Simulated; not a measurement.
# C: a jump into a vacancy on the C sites, part 3 of 3

The task, for C: find the energy that an atom of C needs to jump into a neighbouring vacancy.

DFT PBE, scalar-relativistic, plane waves, PAW. The steps go on from the part before.

**5. Relaxing the state after the jump**

input.yaml reads:

```yaml
crystal:
  lattice:
    - [-3.571475064, -3.571475064, 0.0]
    - [0.0, -3.571475064, 3.571475064]
    - [-3.571475064, 0.0, 3.571475064]
  atoms:
    - { symbol: C, position: [0.25, 0.25, 0.25] }
    - { symbol: C, position: [0.75, 0.75, 0.25] }
    - { symbol: C, position: [0.25, 0.75, 0.25] }
    - { symbol: C, position: [0.75, 0.25, 0.75] }
    - { symbol: C, position: [0.25, 0.25, 0.75] }
    - { symbol: C, position: [0.75, 0.75, 0.75] }
    - { symbol: C, position: [0.25, 0.75, 0.75] }
    - { symbol: C, position: [0.75, 0.25, 0.25] }
    - { symbol: C, position: [0.875, 0.375, 0.375] }
    - { symbol: C, position: [0.375, 0.875, 0.375] }
    - { symbol: C, position: [0.875, 0.875, 0.375] }
    - { symbol: C, position: [0.375, 0.375, 0.875] }
    - { symbol: C, position: [0.875, 0.375, 0.875] }
    - { symbol: C, position: [0.375, 0.875, 0.875] }
    - { symbol: C, position: [0.875, 0.875, 0.875] }
basis:
  ecutwfc: 420
kpoints:
  mp_grid: { grid: [4, 4, 4] }
hamiltonian:
  xc: pbe
scf:
  occupations: { method: gaussian, width: 0.05 }
output:
  forces: true
  stress: true
  eigenvalues: true
  write_density: true
  write_potential: true
  elf: true
  volumetric_format: npy
relax:
  adjacent_minimum: "off"
  f_tol: 0.02
  max_steps: 50
```

Command:

```sh
dft run input.yaml --threads 4 --pin off --max-ram 9216MiB --backend cpu --events-out ev --progress --plain --runs-dir out
```

The program printed, shortened:

```text
Warning: output.stress: scf.convergence.dr2_threshold = 1e-7 eV (the SCF's general default) is looser than the 1.5e-9 eV advised for a printed stress (1e-10 eV for each atom of the cell: 15). What an SCF threshold leaves in a stress goes as its square root, and in the free energy as the [...]
Warning: RAYON_NUM_THREADS=4 ignored (pool sized by the plan → 4); use --threads N
[...]
Pseudopotentials: kind: paw
Pseudopotential: C, paw, valence charge 4, recommended cutoff 420 eV (normal), C.paw
Functional definition: PBE
[...]
Crystal: 15 atoms, lattice volume = 91.111 Å³
[...]
    - { symbol: C, position: [0.7763875477764561, 0.24120415074118132, 0.24120415074118132] }
    - { symbol: C, position: [0.8742522898353293, 0.37574771016467073, 0.37574771016467073] }
    - { symbol: C, position: [0.3757477101646707, 0.8742522898353293, 0.37574771016467073] }
    - { symbol: C, position: [0.8742522898353291, 0.8742522898353291, 0.3757477101646709] }
    - { symbol: C, position: [0.3757477101646707, 0.37574771016467073, 0.8742522898353293] }
    - { symbol: C, position: [0.8742522898353291, 0.3757477101646709, 0.8742522898353291] }
    - { symbol: C, position: [0.3757477101646709, 0.8742522898353291, 0.8742522898353291] }
    - { symbol: C, position: [0.8749999999999999, 0.8749999999999999, 0.8749999999999999] }
```

It took 4.5 s on 4 threads of Intel Xeon Platinum 8488C (Sapphire Rapids), shared host; peak memory 0.44 GiB.

Relaxation path:

| step | energy from step 1 (eV/cell) | largest force component (eV/Å) |
| --- | --- | --- |
| 1 | 0.0000 | 1.8109 |
| 2 | -0.6586 | 0.6296 |
| 3 | -0.7025 | 0.0872 |
| 4 | -0.7031 | 0.0056 |
| 5 | -0.7031 | 0.0056 |

Step 1 is the start.

Density in a lattice plane of the grid's cell (edges 5.05 and 5.05 Å, at 0.241 of the third edge), which holds C.

Ten even steps from ' ' (0.12 e/Å³) to '@' (1.78 e/Å³):
```
==------------==++++++++==--::::::::----==++++++
++++++**************++++++++========++++++++++++
++**##%%%%%%%%%%##**++++++++**##########****++++
--==**%%@@@@@@@@%%**====--==**%%@@@@@@@@%%**====
::::--++%%@@@@@@%%**==::::::--++%%@@@@@@%%**==::
......::==**%%%%##++--........--++##@@@@%%**--::
        ..--==++++==::..      ..::==##@@%%**--..
          ....::::::..          ..::==**##**--..
..              ....              ..::==++++==::
::..                              ..::--++++++--
==--::......                  ....::::--++++++++
++++======--::..            ..::--====++++++++++
++**########++--..          ::--++########**++++
==++**%%@@@@%%##==::        ..==**%%@@@@@@##++==
::--==##%%@@@@@@**--..      ..--**%%@@@@@@##++--
....::==**%%@@@@%%++::        ..==##@@@@@@##++::
..  ....--**%%@@%%**--..        ::==##@@@@##==::
..      ..--++####**--..          ::==**####++::
....    ..::--++****==::..        ..::==****++--
--::......::::==++**++--::..      ..::--++++++==
```
Columns run along the first of these edges and rows up along the second, over one cell in 24 and 20 even steps from the bottom left corner. Atoms in the plane (fractional): C at (0.24, 0.24), C at (0.75, 0.75), C at (0.24, 0.78), C at (0.78, 0.24).

ELF in the same plane.

Ten even steps from '0' (0.05) to '9' (0.87):
```
776556777666765445676666
898756788756898766898756
799842589976899864699976
689840048986689851158986
457862026886457751015776
224676546775223554223564
101357888875200246777753
100025788874100025799974
200001356653100013689986
532111112321111123467876
666555421111134556666666
888877764211257777888756
899876788521268876789976
789852468752148874258987
567740036863126874003676
334652125774103676311465
211355567875100357766664
210135799975200025899975
310124689986300013689986
543224567876531113467887
```
Columns run along the first of these edges and rows up along the second, over one cell in 24 and 20 even steps from the bottom left corner. Atoms in the plane (fractional): C at (0.24, 0.24), C at (0.75, 0.75), C at (0.24, 0.78), C at (0.78, 0.24).

Both are smooth fields of the valence electrons: close to the nuclei they are not physical.

Maxima of ELF outside the ion cores: 0.95 on the C–C line, 0.7 Å from C; 0.80 beside C, off the lines to its neighbours, 0.7 Å from C.

**6. Half-way on the straight line, unrelaxed**

input.yaml reads:

```yaml
crystal:
  lattice:
    - [-3.571475064, -3.571475064, 0.0]
    - [0.0, -3.571475064, 3.571475064]
    - [-3.571475064, 0.0, 3.571475064]
  atoms:
    - { symbol: C, position: [0.24597593, 0.2452282207, 0.2452282207] }
    - { symbol: C, position: [0.7497554132, 0.7505031225, 0.2492383418] }
    - { symbol: C, position: [0.24597593, 0.7635676286, 0.2452282207] }
    - { symbol: C, position: [0.7497554132, 0.2492383418, 0.7505031225] }
    - { symbol: C, position: [0.24597593, 0.2452282207, 0.7635676286] }
    - { symbol: C, position: [0.7497554132, 0.7505031225, 0.7505031225] }
    - { symbol: C, position: [0.2496121965, 0.7501292678, 0.7501292678] }
    - { symbol: C, position: [0.5625000005, 0.3124999998, 0.3124999998] }
    - { symbol: C, position: [0.8790240694, 0.3797717795, 0.3797717795] }
    - { symbol: C, position: [0.3752445872, 0.8744968771, 0.3757616586] }
    - { symbol: C, position: [0.8790240694, 0.8614323715, 0.3797717795] }
    - { symbol: C, position: [0.3752445872, 0.3757616586, 0.8744968771] }
    - { symbol: C, position: [0.8790240694, 0.3797717795, 0.8614323715] }
    - { symbol: C, position: [0.3752445872, 0.8744968771, 0.8744968771] }
    - { symbol: C, position: [0.8753878036, 0.8748707321, 0.8748707321] }
basis:
  ecutwfc: 420
kpoints:
  mp_grid: { grid: [4, 4, 4] }
hamiltonian:
  xc: pbe
scf:
  occupations: { method: gaussian, width: 0.05 }
output:
  forces: true
  stress: true
  eigenvalues: true
  write_density: true
  write_potential: true
  elf: true
  volumetric_format: npy
```

Command:

```sh
dft run input.yaml --threads 4 --pin off --max-ram 9216MiB --backend cpu --events-out ev --progress --plain --runs-dir out
```

The program printed, shortened:

```text
Warning: RAYON_NUM_THREADS=4 ignored (pool sized by the plan → 4); use --threads N
[...]
[... 3 set-up lines as earlier in the session ...]
[...]
Crystal: 15 atoms, lattice volume = 91.111 Å³
Basis set: ecut = 420 eV, 1807 PW (Γ), exchange–correlation on 72×72×72 points (8 copies of the dense FFT grid, shifted against one another)
[...]
  atom   5  C     -1.23577781     0.33699430     0.33699430
  atom   6  C      0.09093731     0.09093731    -0.22566060
  atom   7  C      0.04410642     0.04410642     0.04410642
  atom   8  C     -0.00000000    -0.00000000    -0.00000000
[...]
--- Stress (GPa, compression-positive) ---
       -8.358009     -18.498588     -18.498588
      -18.498588      -8.358009     -18.498588
      -18.498588     -18.498588      -8.358009
  P = ⅓ Tr σ = -8.3580 GPa (-83.580 kbar)
--- Band table (eV; the first three rows and the last of 13) ---
[...]
```

Wall time 1.2 s (4 threads of Intel Xeon Platinum 8488C (Sapphire Rapids), shared host); peak memory 0.48 GiB.

Density in a lattice plane of the grid's cell (edges 5.05 and 5.05 Å, at 0.750 of the third edge), which holds C.

Ten even steps from ' ' (0.14 e/Å³) to '@' (1.80 e/Å³):
```
==--::::::::--==++****++==--::::::::--==++****++
++++==========++++******++++==========++++******
******##########****++++******############**++++
==++**%%@@@@@@@@%%**++====++**%%@@@@@@@@%%**++==
::::==**%%@@@@@@%%**==::::::==**%%@@@@@@%%**==::
......--++%%@@@@%%**--........--++%%@@@@%%**--..
      ..::++##@@%%**--..      ..::++##@@%%**--..
        ..::==**##**--..        ..::++####**--..
..        ..--++****==::..        ..--++****==::
::..      ..::==++**++--::..      ..::==****++==
==--::::::::--==++****++==--::::::::--==******++
**++++========++++******++++========++++********
****############****++++******######%%####******
==++**%%@@@@@@@@%%**======++**%%@@@@@@@@%%**++==
::--==**%%@@@@@@%%**==::::::==**%%@@@@@@%%**==--
......--++%%@@@@%%**--........--++%%@@@@%%**--::
      ..::++##@@%%**--..      ..::++##@@%%**--..
        ..::==**##**--..        ..::==**##**--..
..        ..--==**++==::..        ..--++****==::
::..      ..::==++**++--::..      ..::==++**++--
```
Columns run along the first of these edges and rows up along the second, over one cell in 24 and 20 even steps from the bottom left corner. Atoms in the plane (fractional): C at (0.75, 0.25), C at (0.25, 0.25), C at (0.75, 0.75), C at (0.25, 0.75).

ELF in the same plane.

Ten even steps from '0' (0.05) to '9' (0.89):
```
765445676656665445676656
888766888656898766888656
899865799976899865799976
789851268986789852268986
567751025876567851015776
224554224664224554224664
101246777753101246777653
100025899974100025899974
200013689985200013689985
431113567876531113567876
665445676656765445676556
798767888656898766888645
799965799876899865799865
689962369986689852268986
467862026875467851025776
224664224664224554224664
101256777753101246777653
100025899974100025899974
200013689985200013689985
531113567876421113567876
```
Columns run along the first of these edges and rows up along the second, over one cell in 24 and 20 even steps from the bottom left corner. Atoms in the plane (fractional): C at (0.75, 0.25), C at (0.25, 0.25), C at (0.75, 0.75), C at (0.25, 0.75).

Both are smooth fields of the valence electrons: close to the nuclei they are not physical.

Outside the cores ELF peaks at 0.95 on the C–C line, 0.7 Å from C; 0.81 in the shell around C, 0.6 Å from C.

**7. A band between the two ends**

The two relaxed ends go in as crystal.atoms and final_atoms; 3 inner images and the ends make 5 in all. The order of the saddle is not checked (order_check: false).

input.yaml reads:

```yaml
crystal:
  lattice:
    - [-3.571475064, -3.571475064, 0.0]
    - [0.0, -3.571475064, 3.571475064]
    - [-3.571475064, 0.0, 3.571475064]
  atoms:
    - { symbol: C, position: [0.2507477094, 0.2492522906, 0.2492522906] }
    - { symbol: C, position: [0.7492522906, 0.7507477094, 0.2492522906] }
    - { symbol: C, position: [0.2507477094, 0.7507477094, 0.2492522906] }
    - { symbol: C, position: [0.7492522906, 0.2492522906, 0.7507477094] }
    - { symbol: C, position: [0.2507477094, 0.2492522906, 0.7507477094] }
    - { symbol: C, position: [0.7492522906, 0.7507477094, 0.7507477094] }
    - { symbol: C, position: [0.25, 0.75, 0.75] }
    - { symbol: C, position: [0.3486124532, 0.3837958489, 0.3837958489] }
    - { symbol: C, position: [0.8837958489, 0.3837958489, 0.3837958489] }
    - { symbol: C, position: [0.3747414643, 0.8747414643, 0.3757756071] }
    - { symbol: C, position: [0.8837958489, 0.8486124532, 0.3837958489] }
    - { symbol: C, position: [0.3747414643, 0.3757756071, 0.8747414643] }
    - { symbol: C, position: [0.8837958489, 0.3837958489, 0.8486124532] }
    - { symbol: C, position: [0.3747414643, 0.8747414643, 0.8747414643] }
    - { symbol: C, position: [0.8757756071, 0.8747414643, 0.8747414643] }
basis:
  ecutwfc: 420
kpoints:
  mp_grid: { grid: [4, 4, 4] }
hamiltonian:
  xc: pbe
scf:
  occupations: { method: gaussian, width: 0.05 }
output:
  forces: true
neb:
  images: 3
  f_tol: 0.05
  max_iterations: 60
  order_check: false
  final_atoms:
    - { symbol: C, position: [0.2412041507, 0.2412041507, 0.2412041507] }
    - { symbol: C, position: [0.7502585357, 0.7502585357, 0.249224393] }
    - { symbol: C, position: [0.2412041507, 0.7763875478, 0.2412041507] }
    - { symbol: C, position: [0.7502585357, 0.249224393, 0.7502585357] }
    - { symbol: C, position: [0.2412041507, 0.2412041507, 0.7763875478] }
    - { symbol: C, position: [0.7502585357, 0.7502585357, 0.7502585357] }
    - { symbol: C, position: [0.249224393, 0.7502585357, 0.7502585357] }
    - { symbol: C, position: [0.7763875478, 0.2412041507, 0.2412041507] }
    - { symbol: C, position: [0.8742522898, 0.3757477102, 0.3757477102] }
    - { symbol: C, position: [0.3757477102, 0.8742522898, 0.3757477102] }
    - { symbol: C, position: [0.8742522898, 0.8742522898, 0.3757477102] }
    - { symbol: C, position: [0.3757477102, 0.3757477102, 0.8742522898] }
    - { symbol: C, position: [0.8742522898, 0.3757477102, 0.8742522898] }
    - { symbol: C, position: [0.3757477102, 0.8742522898, 0.8742522898] }
    - { symbol: C, position: [0.875, 0.875, 0.875] }
```

Command:

```sh
dft run input.yaml --threads 4 --pin off --max-ram 9216MiB --backend cpu --events-out ev --progress --plain --runs-dir out
```

The program printed, shortened:

```text
Warning: neb: disabling space-group detection — the band's intermediate images generally break the endpoint symmetry, so no spatial operation reduces the k-mesh or symmetrises the density, except that a semilocal band can use its path's symmetry ahead of convergence; time reversal is [...]
Warning: RAYON_NUM_THREADS=4 ignored (pool sized by the plan → 4); use --threads N
[...]
[... 3 set-up lines as earlier in the session ...]
[...]
parallel-image band execution: 2 concurrent image workers
NEB image 0
[...]
NSCF: frozen V_eff on 36 k-points
NEB image 4
[...]
NSCF: frozen V_eff on 36 k-points
NEB end point (image 0): max|allowed force component| = 5.573e-3 eV/Å (the criterion of neb.relax_end_points is 1.000e-2)
NEB end point (image 4): max|allowed force component| = 5.572e-3 eV/Å (the criterion of neb.relax_end_points is 1.000e-2)
NEB image 1
[...]
NEB image 2
[...]
NEB image 3
[...]
NEB iter   1: max|band force component| = 1.236e0 eV/Å  barrier→ = 3.3171 eV  barrier← = 3.3171 eV  Δτ_max = 0.0517 Å  (32 SCF iters)
NEB image 1
[...]
NEB image 2
[...]
NEB image 3
[...]
SCF iter   4: F=—  HF=-3755.595275 eV  |F-HF|=—  |Δ(HF+E_count)|=   2.95e-4  Δρ=2.15e-4  dr2=8.33e-5  ethr=1.81e-6  ⟨swp⟩=2.5  Hψ=2363  notcnv=0
```

**8. More of the same log: band between the two ends**

The log, continued, shortened:

```text
SCF iter   5: F=—  HF=-3755.595253 eV  |F-HF|=—  |Δ(HF+E_count)|=   2.14e-5  Δρ=7.15e-5  dr2=1.04e-5  ethr=1.39e-7  ⟨swp⟩=2.8  Hψ=2459  notcnv=0
[...]
NEB iter   2: max|band force component| = 4.610e-1 eV/Å  barrier→ = 3.1998 eV  barrier← = 3.1998 eV  CI = image 2  Δτ_max = 0.0194 Å  (20 SCF iters)
[...]
    - { symbol: C, position: [0.8796552160933021, 0.8538884444706285, 0.38322816973472573] }
    - { symbol: C, position: [0.37496092771177114, 0.37464806970178777, 0.8751955023049978] }
    - { symbol: C, position: [0.8796551986353991, 0.383228172463954, 0.8538884578259657] }
    - { symbol: C, position: [0.3749609321950864, 0.8751955019902357, 0.8751954985211207] }
    - { symbol: C, position: [0.8762757839664436, 0.8745747407248671, 0.8745747381593912] }
```

Wall time 38 s (4 threads of Intel Xeon Platinum 8488C (Sapphire Rapids), shared host); peak memory 0.81 GiB.

**9. The path**

How the band settled:

```
iteration  largest band force (eV/Å)  highest image (eV)
        1                      1.236               3.317
        2                      0.461               3.200
        3                      0.112               3.191
        4                      0.039               3.191
```

The final band; the path length counts the moves of all atoms, and energies start from image 0:

```
image  path (Å)  energy (eV)  atom 8: x, y, z (Å)
    0     0.000        0.000   -2.62, -2.62, 2.74
    1     0.457        1.200   -2.88, -2.88, 2.48
    2     0.913        3.191   -3.13, -3.13, 2.23
    3     1.370        1.200   -3.37, -3.37, 1.99
    4     1.827        0.000   -3.63, -3.63, 1.72
```

The highest image, positions (Å) and true forces (eV/Å):

```xyz
15
Lattice="-3.571 -3.571 0.000 0.000 -3.571 3.571 -3.571 0.000 3.571" Properties=species:S:1:pos:R:3:forces:R:3 pbc="T T T" image=2
C    -1.740   -1.740    1.727    0.003    0.003    0.004
C    -3.573   -5.357    3.572    0.002    0.008    0.008
C    -1.740   -3.630    3.617    0.003    0.004    0.003
C    -5.357   -3.573    3.572    0.008    0.002    0.008
C    -3.630   -1.740    3.617    0.004    0.003    0.003
C    -5.357   -5.357    5.356    0.008    0.008    0.002
C    -3.568   -3.568    5.360   -0.010   -0.010   -0.010
C    -3.125   -3.125    2.232    0.000    0.000    0.000
C    -4.510   -4.510    2.737   -0.003   -0.003   -0.004
C    -2.677   -4.465    4.464   -0.002   -0.008   -0.008
C    -4.510   -6.191    4.418   -0.003   -0.004   -0.003
C    -4.465   -2.677    4.464   -0.008   -0.002   -0.008
C    -6.191   -4.510    4.418   -0.004   -0.003   -0.003
C    -4.465   -4.465    6.251   -0.008   -0.008   -0.002
C    -6.253   -6.253    6.247    0.010    0.010    0.010
```

**10. What came out**

The summary covers parts 1 to 3.

```
                                quantity     value
half-way point above the relaxed vacancy   3.19 eV
       straight-line midpoint, unrelaxed   3.32 eV
       highest image above the first end  3.191 eV
                    above the second end  3.191 eV
              second end above the first  0.000 eV
                              iterations         4
```

The half-way point lies 3.19 eV above the relaxed vacancy, with the atom 0.00 Å off the straight line; that is the barrier if the point is a first-order saddle. The barrier reads 3.19 eV, 123 times kT at 300 K. Both ends have the same energy, as equivalent structures must. That the top is a first-order saddle was not checked. A cell of 15 atoms lets the vacancy feel its images, so the value is not converged with size.
